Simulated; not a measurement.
# Ca$_{2}$AsI at several levels of theory

One geometry, relaxed with PBE, and single points on it; plane waves with PAW potentials, scalar-relativistic unless the row names spin-orbit coupling. No spin polarisation. Meshes are on the primitive cell of 4 atoms. Gaps are the least over mesh and band path; pressure is positive in compression. Smearing is Gaussian, 0.02 eV.

```
CELL_PARAMETERS angstrom
2.19998 1.27016 7.50335
-2.19998 1.27016 7.50335
0.00000 -2.54031 7.50335
ATOMIC_POSITIONS crystal
Ca 0.23096 0.23096 0.23096
Ca 0.76904 0.76904 0.76904
As 0.50000 0.50000 0.50000
I 0.00000 0.00000 0.00000
```

```csv
level,cutoff (eV),k mesh,gap (eV),pressure (GPa),rough cost with bands (core-min)
PBE,420,6×6×6,1.57,0.0,1
```

What do r2SCAN, PBE with spin-orbit coupling, PBEsol give on the same cell?

```json
{"level": "r2SCAN", "cutoff (eV)": "500", "k mesh": "6×6×6", "gap (eV)": "1.91", "pressure (GPa)": "-0.5", "rough cost with bands (core-min)": "1.5"}
{"level": "PBE with spin-orbit coupling", "cutoff (eV)": "420", "k mesh": "6×6×6", "gap (eV)": "1.48", "pressure (GPa)": "0.0", "rough cost with bands (core-min)": "4"}
{"level": "PBEsol", "cutoff (eV)": "420", "k mesh": "6×6×6", "gap (eV)": "1.51", "pressure (GPa)": "-1.7", "rough cost with bands (core-min)": "1"}
```

Spin-orbit coupling is left out except in a row that names it, which matters for the bands of heavy elements.

Hardware used for the timed runs behind this: one thread of Arm Neoverse V1. The hosts were shared with other jobs. The program was a development build.
